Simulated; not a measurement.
Start of a relaxation, (111) slab as cut from the bulk (ZrSi₂, Cmcm (No. 63), (1 1 1) face):

```
CELL_PARAMETERS angstrom
5.18383 0.00000 0.00000
-1.30214 7.39735 0.00000
0.00000 0.00000 27.01754
ATOMIC_POSITIONS crystal
Zr 0.69229 0.27974 0.27760
Si 0.16757 0.18133 0.28239
Si 0.01966 0.59252 0.31108
Si 0.51944 0.59163 0.31112
Si 0.37153 0.00282 0.33981
Zr 0.84681 0.90441 0.34460
Zr 0.20532 0.34112 0.37205
Si 0.68060 0.24272 0.37684
Si 0.53270 0.65391 0.40553
Si 0.03247 0.65301 0.40557
Si 0.88456 0.06420 0.43426
Zr 0.35985 0.96580 0.43905
Zr 0.71835 0.40250 0.46650
Si 0.19363 0.30410 0.47129
Si 0.04573 0.71529 0.49998
Si 0.54550 0.71439 0.50002
Si 0.39760 0.12558 0.52871
Zr 0.87288 0.02718 0.53350
Zr 0.23138 0.46389 0.56095
Si 0.70667 0.36548 0.56574
Si 0.55876 0.77667 0.59443
Si 0.05854 0.77578 0.59447
Si 0.91063 0.18697 0.62316
Zr 0.38591 0.08856 0.62795
Zr 0.74442 0.52527 0.65540
Si 0.21970 0.42687 0.66019
Si 0.07179 0.83806 0.68888
Si 0.57157 0.83716 0.68892
Si 0.42366 0.24835 0.71761
Zr 0.89895 0.14995 0.72240
```

Level of theory: DFT PBEsol, scalar-relativistic, plane waves, PAW. Cutoff 420 eV; k points 7×5×1 on the computed 30-atom cell (Γ-centred); Gaussian smearing, width 0.10 eV; no spin polarisation. A dipole correction removes the field between periodic images along c.

All atoms are free. The cell is fixed. Force threshold 0.02 eV/Å.

**Question.** Where does it end?

**Answer.** The energy falls by 0.773 eV in 7 steps, to:

```yaml
crystal:
  lattice:
    - [5.18383, 0.00000, 0.00000]
    - [-1.30214, 7.39735, 0.00000]
    - [0.00000, 0.00000, 27.01754]
  atoms:
    - { symbol: Zr, position: [0.69816, 0.28360, 0.28322] }
    - { symbol: Si, position: [0.16709, 0.17222, 0.27960] }
    - { symbol: Si, position: [0.02539, 0.59650, 0.31356] }
    - { symbol: Si, position: [0.52426, 0.59668, 0.31407] }
    - { symbol: Si, position: [0.37972, 0.98536, 0.32932] }
    - { symbol: Zr, position: [0.85832, 0.90963, 0.34465] }
    - { symbol: Zr, position: [0.20613, 0.33675, 0.37298] }
    - { symbol: Si, position: [0.67477, 0.23520, 0.37755] }
    - { symbol: Si, position: [0.53813, 0.65248, 0.40547] }
    - { symbol: Si, position: [0.03146, 0.65187, 0.40518] }
    - { symbol: Si, position: [0.88779, 0.06626, 0.43392] }
    - { symbol: Zr, position: [0.36058, 0.96594, 0.43719] }
    - { symbol: Zr, position: [0.72031, 0.40034, 0.46756] }
    - { symbol: Si, position: [0.19560, 0.30623, 0.47185] }
    - { symbol: Si, position: [0.04764, 0.71553, 0.49988] }
    - { symbol: Si, position: [0.54360, 0.71415, 0.50012] }
    - { symbol: Si, position: [0.39563, 0.12345, 0.52815] }
    - { symbol: Zr, position: [0.87092, 0.02934, 0.53244] }
    - { symbol: Zr, position: [0.23065, 0.46374, 0.56281] }
    - { symbol: Si, position: [0.70344, 0.36342, 0.56608] }
    - { symbol: Si, position: [0.55977, 0.77781, 0.59482] }
    - { symbol: Si, position: [0.05310, 0.77720, 0.59453] }
    - { symbol: Si, position: [0.91646, 0.19448, 0.62245] }
    - { symbol: Zr, position: [0.38510, 0.09294, 0.62702] }
    - { symbol: Zr, position: [0.73291, 0.52005, 0.65535] }
    - { symbol: Si, position: [0.21151, 0.44432, 0.67068] }
    - { symbol: Si, position: [0.06698, 0.83300, 0.68593] }
    - { symbol: Si, position: [0.56584, 0.83319, 0.68644] }
    - { symbol: Si, position: [0.42414, 0.25746, 0.72040] }
    - { symbol: Zr, position: [0.89307, 0.14609, 0.71678] }
```

Cost: 1 run of about 50 core-minutes, on Arm Neoverse V2 (shared hosts).